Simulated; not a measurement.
**LaMgNi4 (F-43m): equation of state**

An exercise on one series of results from a longer session: the logs are not shown, and one member is left open.

Method: DFT PBE, scalar-relativistic, plane waves, PAW.

### The structure to begin with

It takes space group F-43m (No. 216, cubic). Conventional cell: a = 7.145 Å, b = 7.145 Å, c = 7.145 Å, α = 90.00°, β = 90.00°, γ = 90.00°. La (site symmetry -43m) has 12 Ni at 2.97 Å and 4 Mg at 3.09 Å as nearest neighbours. Mg (site symmetry -43m) has 12 Ni at 2.96 Å and 4 La at 3.09 Å as nearest neighbours. Ni (site symmetry 3m) is surrounded by 6 Ni at 2.49 to 2.56 Å.

Structure file:

```
La Mg Ni
1.0
     0.00000    3.57262    3.57262
     3.57262    0.00000    3.57262
     3.57262    3.57262    0.00000
La Mg Ni
1 1 4
Direct
  0.00000 0.00000 0.00000
  0.25000 0.25000 0.25000
  0.62326 0.62326 0.62326
  0.62326 0.62326 0.13021
  0.13021 0.62326 0.62326
  0.62326 0.13021 0.62326
```

An earlier run at PBE left this cell at 15.200 Å³/atom and 0.00 GPa (10×10×10 mesh).

Volume factors to run: 0.980, 1.020, 0.960, 1.040.

The first run:

Input file input.yaml:

```yaml
crystal:
  lattice:
    - [0.0, 3.5486379279, 3.5486379279]
    - [3.5486379279, 0.0, 3.5486379279]
    - [3.5486379279, 3.5486379279, 0.0]
  atoms:
    - { symbol: La, position: [0.0, 0.0, 0.0] }
    - { symbol: Mg, position: [0.25, 0.25, 0.25] }
    - { symbol: Ni, position: [0.6232620243, 0.6232620243, 0.6232620243] }
    - { symbol: Ni, position: [0.6232620243, 0.6232620243, 0.1302139272] }
    - { symbol: Ni, position: [0.1302139272, 0.6232620243, 0.6232620243] }
    - { symbol: Ni, position: [0.6232620243, 0.1302139272, 0.6232620243] }
basis:
  ecutwfc: 420
  ecutrho_ratio: 4
kpoints:
  mp_grid: { grid: [10, 10, 10] }
hamiltonian:
  xc: pbe
scf:
  occupations: { method: gaussian, width: 0.05 }
output:
  forces: true
  stress: true
  eigenvalues: true
relax:
  f_tol: 0.01
  max_steps: 40
```

Launch:

```
$ dft run input.yaml --threads 4 --pin off --max-ram 10240MiB --backend cpu --events-out ev --progress --plain --runs-dir out
```

Steps of the session up to this table: Scaling the volume by 0.980; At 1.020 of the relaxed volume; Volume × 0.960; Scaling the volume by 1.040.

One table of the session follows, with a row left open; its other results are not shown here.

It belongs to the step «The fit». 

```
volume (Å³/atom)  energy (meV/atom)  pressure (GPa)
          14.592               8.97            4.89
          14.896                  ?               ?
          15.200               0.00            0.00
          15.504               2.00           -2.08
          15.808               7.73           -3.94
```

Q: Estimate the row for volume (Å³/atom) = 14.896 from the others.

Worked estimate for «energy (meV/atom)». A straight line through the neighbours (14.592, 8.97) and (15.200, 0.00) gives 8.97 + (0.00 − 8.97) × (14.896 − 14.592) / (15.200 − 14.592) = 4.48; a parabola fitted to 3 rows on both sides gives 2.32.

**Answer.** energy (meV/atom): 2.17; pressure (GPa): 2.32. In «energy (meV/atom)» the line misses by +2.31 and the parabola by +0.15.

Limits of these values: Warnings in the runs' records: stress scf threshold loose.

Wall times with 6 atoms in the input, where recorded: PBE relaxation (4 runs), 13 to 21 s each; PBE single point, 57 s. They ran on 4 threads of Arm Neoverse V1. The times give a sense of scale, and aren't a controlled comparison. The hosts were shared, and the program was a development build.
